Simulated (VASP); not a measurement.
**PtRh: single point with PBE**

The system is PtRh.

```
CELL_PARAMETERS angstrom
1.37026 0.79112 4.47624
-1.37026 0.79112 4.47624
0.00000 -1.58224 4.47624
ATOMIC_POSITIONS crystal
Pt 0.99921 0.02510 0.97479
Rh 0.49806 0.50077 0.48608
```

The cell comes from a database or a generator and needn't be the stable form of this composition.

The cell isn't the ideal one: atoms moved at random, drawn with an rms of 0.05 Å.

```yaml
Program: VASP 6.6.1
Task: single point
Functional: PBE
Potentials_or_basis: VASP PAW PBE potentials, release 64 (Pt, Rh_pv)
Cutoff: 520 eV
k_mesh: 11 × 11 × 11
Occupations: fermi-dirac, width 0.05 eV
Spin: no spin polarisation
```

```json
{
  "Pressure": "5.8 GPa",
  "Largest force": "0.847 eV/Å",
  "Band gap on the k mesh": "none (metal or under the smearing width)"
}
```

Forces on the atoms (eV/Å):
```
Pt   0.112 -0.137 -0.829
Rh  -0.112  0.137  0.829
```

Stress tensor (GPa, compression positive):
```
 5.65  0.13 -0.15
 0.13  6.00  0.32
-0.15  0.32  5.89
```

Levels at points of the mesh, in eV from the Fermi level:
```csv
k point,band 8,band 9,band 10,band 11,band 12,band 13,band 14,band 15,band 16,band 17
"(0.00, 0.00, 0.00)",-3.34,-3.18,-3.17,-1.33,-1.30,0.07,0.27,0.30,7.11,14.61
```

Wall time 12 min on 1 thread of Intel(R) Xeon(R) Platinum 8488C (Sapphire Rapids), on a shared host, peak memory 0.52 GiB.

Spin-orbit coupling is left out, which matters for the levels of Pt.
